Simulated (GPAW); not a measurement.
The system is Mg.

```
Mg
1.0
     3.20930    0.00000    0.00000
    -1.60465    2.77934    0.00000
     0.00000    0.00000    5.21030
Mg
2
Cartesian
  1.6047 0.9264 3.9077
  0.0000 1.8529 1.3026
```

```yaml
Program: GPAW 26.7.0
Task: relaxation of cell and atoms
Functional: RPBE
Dispersion: D3(BJ)
Potentials_or_basis: the program's PAW data sets (release 1.2.1) made for this functional
Cutoff: 800 eV
Basis: pw
k_mesh: 10 × 10 × 5
Occupations: fermi-dirac, width 0.05 eV
Spin: no spin polarisation
```

At the start: pressure -13.0 GPa; volume 23.24 Å³/atom.

How do energy, volume and symmetry change on relaxing?

Over 8 steps the energy falls by 351.0 meV/atom and the volume is 16.78 Å³/atom (-27.8 %); space group P6_3/mmc (No. 194, to 0.05 Å).

Step by step:
```csv
step,energy change (eV),largest force (eV/Å),pressure (GPa),volume (Å³)
1,0.0000,0.0000,-13.02,46.47
2,-0.1475,0.0000,-12.47,44.63
3,-0.7013,0.0000,0.60,33.32
4,-0.7017,0.0000,-0.22,33.66
5,-0.7018,0.0000,-0.03,33.58
6,-0.7019,0.0000,0.03,33.55
7,-0.7020,0.0000,0.07,33.54
8,-0.7020,0.0000,0.03,33.55
```

Final structure:
```
Mg
1.0
     2.87421    0.00000    0.00000
    -1.43711    2.48914    0.00000
     0.00000    0.00000    4.68964
Mg
2
Direct
  0.66667 0.33333 0.75000
  0.33333 0.66667 0.25000
```

Caveat: the real-space grid changes only in steps as the cell moves; the volume moved by over 15 % at a fixed basis, so the end points are rough; the volume moved by -28 % from the deposited cell, more than functionals usually miss; pairwise dispersion overbinds metals, which lowers pressure and volume.

Timing: the RPBE+D3(BJ) cell relaxation behind this (2 atoms in its input) took 3.1 min of wall time on one thread of Arm Neoverse V1. The host was shared, so the time is rough.
